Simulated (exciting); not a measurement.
An input for exciting sodium (BiSe):

input.xml

```xml
<input>
  <title>BiSe</title>
  <structure speciespath="./" tshift="false">
    <crystal scale="8.0040665623">
      <basevect>0.000000000000 0.707106781184 0.707106781184</basevect>
      <basevect>0.707106781184 0.000000000000 0.707106781184</basevect>
      <basevect>0.707106781184 0.707106781184 0.000000000000</basevect>
    </crystal>
    <species speciesfile="Bi.xml" rmt="2.29">
      <atom coord="0.000000000000 0.000000000000 0.000000000000"/>
    </species>
    <species speciesfile="Se.xml" rmt="2">
      <atom coord="0.500000000000 0.500000000000 0.500000000000"/>
    </species>
  <groundstate do="fromscratch" ngridk="8 8 8" rgkmax="7.5" gmaxvr="14" lmaxapw="10" lmaxmat="10" lmaxvr="8" stype="Gaussian" swidth="0.00183747" nempty="20" ValenceRelativity="iora*" epsengy="1e-06" epspot="1e-06" maxscl="60" outputlevel="low">
    <libxc exchange="XC_GGA_X_SOGGA" correlation="XC_GGA_C_PBE"/>
    <spin spinorb="true"/>
  </groundstate>
  <properties>
    <bandstructure>
      <plot1d>
        <path steps="60">
          <point coord="0 0 0" label="G"/>
          <point coord="0.5 0 0.5" label="X"/>
          <point coord="0.5 0.25 0.75" label="W"/>
          <point coord="0.375 0.375 0.75" label="K"/>
          <point coord="0 0 0" label="G"/>
          <point coord="0.5 0.5 0.5" label="L"/>
          <point coord="0.625 0.25 0.625" label="U"/>
          <point coord="0.5 0.25 0.75" label="W"/>
          <point coord="0.5 0.5 0.5" label="L"/>
          <point coord="0.375 0.375 0.75" label="K" breakafter="true"/>
          <point coord="0.625 0.25 0.625" label="U"/>
          <point coord="0.5 0 0.5" label="X"/>
        </path>
      </plot1d>
    </bandstructure>
  </properties>
</input>
```

Potentials or basis: all-electron LAPW+lo, shipped species files, valence relativity iora*.

The run is started by

```bash
$ OMP_NUM_THREADS=1 exciting_smp
```

What does the program do with it?

The run stopped without a result. It printed:

Output:

```text
### Could not open input.xml file.
 ### Check if file exists and if it is valid XML.
```

Run time: the SOGGA band structure with spin-orbit coupling behind this (2 atoms in its input) lasted 0.02 s of wall time on one thread of Arm Neoverse N1. The host was shared with other jobs, which can slow a run.
